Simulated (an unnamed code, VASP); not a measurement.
## InAs in two plane-wave programs

Aim: how closely do two programs agree when they are given the same cell, functional and k mesh? The cell is taken from a series of runs on this material, whose earlier steps may have relaxed, scaled, displaced or heated it; both programs get it as it stands.

Calculated with the unnamed code; plane waves, with VASP 6.6.1 beside it; PBEsol.

## 1. The starting structure

It takes space group Imm2 (No. 44, orthorhombic). Conventional cell: a = 4.132 Å, b = 4.309 Å, c = 6.217 Å, α = 90.00°, β = 90.00°, γ = 90.00°. As has 4 In at 2.61 to 2.63 Å nearest. Nearest to In lie 4 As at 2.61 to 2.63 Å. Farther neighbours are not listed.

## 2. The unnamed code: zone-centre phonons, PBEsol

The unnamed code runs on its PAW soft_1 files.

Second derivatives magnify differences that forces hide, and they need a tight electronic threshold.

File input.yaml:

```yaml
crystal:
  lattice:
    - [-0.0626461023, 2.9844442256, 3.1086853654]
    - [2.9844442256, -0.0626461023, 3.1086853654]
    - [2.9217981233, 2.9217981233, 0.0]
  atoms:
    - { symbol: As, position: [0.7464619648, 0.7464619648, 0.7535380352] }
    - { symbol: In, position: [0.0035380352, 0.0035380352, -0.0035380352] }
kpoints:
  mp_grid: { grid: [12, 12, 12] }
hamiltonian:
  xc: pbesol
  pseudopotentials: { kind: paw, paw: { folder: soft_1 }, xc_functional: pbe }
scf:
  occupations: { method: methfessel_paxton, width: 0.2 }
output:
  eigenvalues: true
phonons:
  method: dfpt
```

Launch:

```bash
$ dft run input.yaml --threads 4 --pin off --max-ram 10240MiB --backend cpu --events-out ev --progress --plain --runs-dir out
```

Numbers of over 12 decimals in the logs are rounded to 6 here.

The log of the run:

```text
zone centre: on kpoints.mp_grid the ground state, and the responses unless they are solved on pairs of k-points, stand on 476 of the mesh's 1728 k-points, reduced under 2 symmetry operations, with k and −k counted as one. Each operation leaves every solved displacement unchanged or reverses it
Engine: dft, aarch64-unknown-linux-gnu
Pseudopotentials: kind: paw
Pseudopotential: As, paw, valence charge 15, recommended cutoff 420 eV (normal), soft_1/As.paw
Pseudopotential: In, paw, valence charge 13, recommended cutoff 420 eV (normal), soft_1/In.paw
Functional definition: PBEsol
  exchange = pbesol_x
  correlation = pbesol_c
Crystal: 2 atoms, lattice volume = 55.353 Å³
Basis set: ecut = 420 eV, 1055 PW (Γ), exchange–correlation on 60×60×60 points (8 copies of the dense FFT grid, shifted against one another)
Bands: 18, of which v1, the nominal top of the filled ones, is band 14 counted from 1 (13 counted from 0)
Symmetry: 4 space group operations
k-points: 476 of 1728 (irreducible under 2 space group operations, time reversal used)
Non-local potential: As, projectors of the file, l = 0: 2, l = 1: 2, l = 2: 3, l = 3: 1
Non-local potential: In, projectors of the file, l = 0: 2, l = 1: 2, l = 2: 2, l = 3: 1
PAW form: soft (Blöchl's): semilocal exchange-correlation on the pseudo side does not see the compensation charge
PAW frozen core: As, regenerated for the run's functional, and the local potential with it (the file was generated under x = pbe(κ = 0.804, μ = 0.219515), c = pbe(β = 0.066725))
PAW frozen core: In, regenerated for the run's functional, and the local potential with it (the file was generated under x = pbe(κ = 0.804, μ = 0.219515), c = pbe(β = 0.066725))
PAW one-centre angular grid: As, 590 points (default); XC on 64 Gauss nodes
PAW one-centre angular grid: In, 590 points (default); XC on 64 Gauss nodes
Initial density: superposition of atomic densities (chi_scale 0.1, normalization cell, long waves kept (reshape's long-wave potential 0.00 eV rms))
Initial wavefunctions: pseudopotential atomic-orbital guess
Functional: x = pbesol(κ = 0.804, μ = 0.123457), c = pbesol(β = 0.046)
SCF iter   1: F=—  HF=-10338.967960 eV  |F-HF|=—  |Δ(HF+E_count)|=         —  Δρ=2.87e-2  dr2=3.69e-1  ethr=3.10e-3  ⟨swp⟩=5.2  Hψ=43677  notcnv=0
preconditioner: auto → Kerker (q_TF=auto, 2.435 Å⁻¹)  [metal: Δε(μ)=0.079 eV  Ē_g=14.665 eV  σ=0.200 eV  W_gap=0.32  n_scr=14 (ndim 8)  ℏωp=21.2 eV  f_vac=0.008  D(μ)=0.02/eV (n_scr^D=0)]
SCF iter   2: F=—  HF=-10338.912906 eV  |F-HF|=—  |Δ(HF+E_count)|=   5.51e-2  S|Δr|=    0.00e0  Δρ=1.82e-2  dr2=1.68e-1  ethr=1.32e-3  ⟨swp⟩=2.0  Hψ=14012  notcnv=0
SCF iter   3: F=—  HF=-10338.872895 eV  |F-HF|=—  |Δ(HF+E_count)|=   4.00e-2  S|Δr|=    0.00e0  Δρ=3.04e-3  dr2=9.45e-3  ethr=5.99e-4  ⟨swp⟩=2.2  Hψ=10769  notcnv=0
SCF iter   4: F=—  HF=-10338.874219 eV  |F-HF|=—  |Δ(HF+E_count)|=   1.32e-3  S|Δr|=    0.00e0  Δρ=1.26e-3  dr2=1.95e-3  ethr=3.38e-5  ⟨swp⟩=2.8  Hψ=15416  notcnv=0
SCF iter   5: F=—  HF=-10338.874748 eV  |F-HF|=—  |Δ(HF+E_count)|=   5.29e-4  S|Δr|=    0.00e0  Δρ=5.15e-4  dr2=2.28e-4  ethr=6.96e-6  ⟨swp⟩=2.0  Hψ=15233  notcnv=0
SCF iter   6: F=—  HF=-10338.874924 eV  |F-HF|=—  |Δ(HF+E_count)|=   1.76e-4  S|Δr|=    0.00e0  Δρ=1.87e-4  dr2=2.23e-5  ethr=8.13e-7  ⟨swp⟩=2.0  Hψ=15234  notcnv=0
SCF iter   7: F=—  HF=-10338.874927 eV  |F-HF|=—  |Δ(HF+E_count)|=   2.62e-6  S|Δr|=    0.00e0  Δρ=5.13e-5  dr2=1.31e-6  ethr=7.95e-8  ⟨swp⟩=2.0  Hψ=15237  notcnv=0
SCF iter   8: F=—  HF=-10338.874929 eV  |F-HF|=—  |Δ(HF+E_count)|=   2.46e-6  S|Δr|=    0.00e0  Δρ=1.44e-5  dr2=1.43e-7  ethr=4.67e-9  ⟨swp⟩=2.9  Hψ=14789  notcnv=0
SCF iter   9: F=—  HF=-10338.874929 eV  |F-HF|=—  |Δ(HF+E_count)|=   1.57e-7  S|Δr|=    0.00e0  Δρ=4.28e-6  dr2=2.00e-8  ethr=5.11e-10  ⟨swp⟩=2.0  Hψ=15237  notcnv=0
SCF iter  10: F=—  HF=-10338.874929 eV  |F-HF|=—  |Δ(HF+E_count)|=   1.38e-8  S|Δr|=    0.00e0  Δρ=1.52e-6  dr2=2.33e-9  ethr=7.15e-11  ⟨swp⟩=2.0  Hψ=10258  notcnv=0
SCF iter  11: F=—  HF=-10338.874929 eV  |F-HF|=—  |Δ(HF+E_count)|=   1.33e-9  S|Δr|=    0.00e0  Δρ=4.25e-7  dr2=1.07e-10  ethr=8.31e-12  ⟨swp⟩=2.0  Hψ=10475  notcnv=0
SCF iter  12: F=—  HF=-10338.874929 eV  |F-HF|=—  |Δ(HF+E_count)|=  8.55e-11  S|Δr|=    0.00e0  Δρ=1.50e-7  dr2=1.53e-11  ethr=1.00e-12  ⟨swp⟩=2.6  Hψ=14167  notcnv=0
SCF iter  13: F=-10338.874929 eV  HF=-10338.874929 eV  |F-HF|=0.00e0  |Δ(HF+E_count)|=  9.09e-12  S|Δr|=    0.00e0  Δρ=5.92e-8  dr2=1.86e-12  ethr=1.00e-12  ⟨swp⟩=5.0  Hψ=32404  notcnv=0
SCF 1 converged in 13 iterations: F = -10338.874929 eV  dr2 = 1.86e-12
  greatest PAW one-centre occupation: 0.999 electrons in one spin orbital (limit 2), on the As atom at site 0 (counted from 0), in its partial waves of l = 2
DFPT response loops at Γ: preconditioner auto → Kerker (q_TF=auto, 2.435 Å⁻¹) (partly filled bands, converged f_vac=0.086); β = 1.00, the filter's whole step (`scf.mixing.beta` (0.50) is not read by the response loops under this deck's `scf.mixing.preconditioner`; to damp them name `kerker` or `kerker_dos`, under which they read `scf.mixing.beta`, and type it under 1.00, their step now; both keys bind the ground state too); Broyden in place of MSR1
SCF converged after 13 iterations
Stability not checked: this state was not tested for a lower state beside it, because cold or Methfessel-Paxton smearing, or corrected tetrahedra, fill the levels in a way that the test cannot read (fill_not_monotonic; see scf.lower_state_search)
Free energy (F): -10338.874929 eV
Harris-Foulkes:  -10338.874929 eV  (|F-HF|=0.00e0)
Internal energy: -10338.875119 eV  (E = F + TS)
E sigma→0 (E₀):  -10338.874977 eV
Entropy (-TS):   0.000190 eV (0.095 meV/atom)
Fermi energy:    7.743689 eV
Step filling:    the computed levels leave a gap of 0.0831 eV = 0.4 smearing widths at the electron count; against every level under it full and every level over it empty, smearing changes F+E_penalty+E_count by +0.027 meV and its σ→0 estimate by -0.021 meV
--- Per-component energies (eV) ---
  E_band       = -320.953716
  E_kinetic    = 317.146621
  E_local      = -3478.941583  (includes V_loc(G=0)·N_el)
  E_nonlocal   = -63.435999
  E_hartree    = 1729.415832
  E_xc         = -211.628280
  E_vxc        = -163.337054  (∫ρ·V_xc dr)
  E_paw        = -6109.566436  (= ΣΔE_a)
  E_vpaw       = -391.217508  (= ΣTr[D̂ρ^β])
  E_aug_tail   = 0.000142  (compensation charges beyond the density's cutoff)
  E_ewald      = -2523.067749
  E_core_change = 1.202334  (= ΣΔE_core)
  E_smearing   = 0.000190  (= −TS)
  E_closure    = 0.000000  (closes the sum)
  Σ components = -10338.874929   (vs F -10338.874929, Δ=0.00e0)
--- Band table (eV; the first three rows and the last of 476) ---
  k-point 0: bands = [... 10 lower, -4.3580, 7.1666, 7.3853, 7.4362, 7.7509, 11.1592, 11.4801, 11.5991]
  k-point 1: bands = [... 10 lower, -4.2822, 6.2570, 7.3486, 7.4007, 8.2697, 11.3093, 11.4899, 11.6988]
  k-point 2: bands = [... 10 lower, -4.0632, 5.0679, 7.1379, 7.1501, 8.6136, 11.6340, 11.6663, 12.1177]
  k-point 475: bands = [... 10 lower, -2.4255, 1.4988, 5.1260, 5.5766, 8.9682, 9.8964, 16.3362, 16.6876]
--- Phonons (Γ-DFPT): 4 representative perturbations + reference, on 476 of 1728 k-points (Σ response iterations 12) ---
  k mesh reduced under 2 symmetry operations, with k and −k counted as one. Each operation leaves every solved displacement unchanged or reverses it
  ASR residual: 3.255e-5 → 0.000e0 eV/Å²; symmetrization residual: 2.007e-5 eV/Å²
  ASR residual per site (eV/Å²): 1.58e-5 3.25e-5
  Γ frequencies (cm⁻¹): 0.00 0.00 0.00 211.07 213.66 217.40
  non-analytic LO–TO correction: not included (Born effective charges unavailable; polar crystals: no LO–TO splitting at Γ)
```

Elapsed: 64 s, on 4 threads of Arm Neoverse V1, shared host; peak memory 1.5 GiB.

(Continued in part 2 of 2.)

[Lines on the potential files, build, host, timing and source positions are cut from VASP's logs without a mark.]

[Logs are printed without paths, hosts, clocks, repeated set-up lines and the standing remarks that a program may print on its own settings, such as how far it seeks lower states.]

[Hosts, paths, dates, database ids (printed as entryN), source tags and the programs' standing remarks are cut or masked in the printed files.]

[VASP runs that did not converge can be left out without a line of their own.]
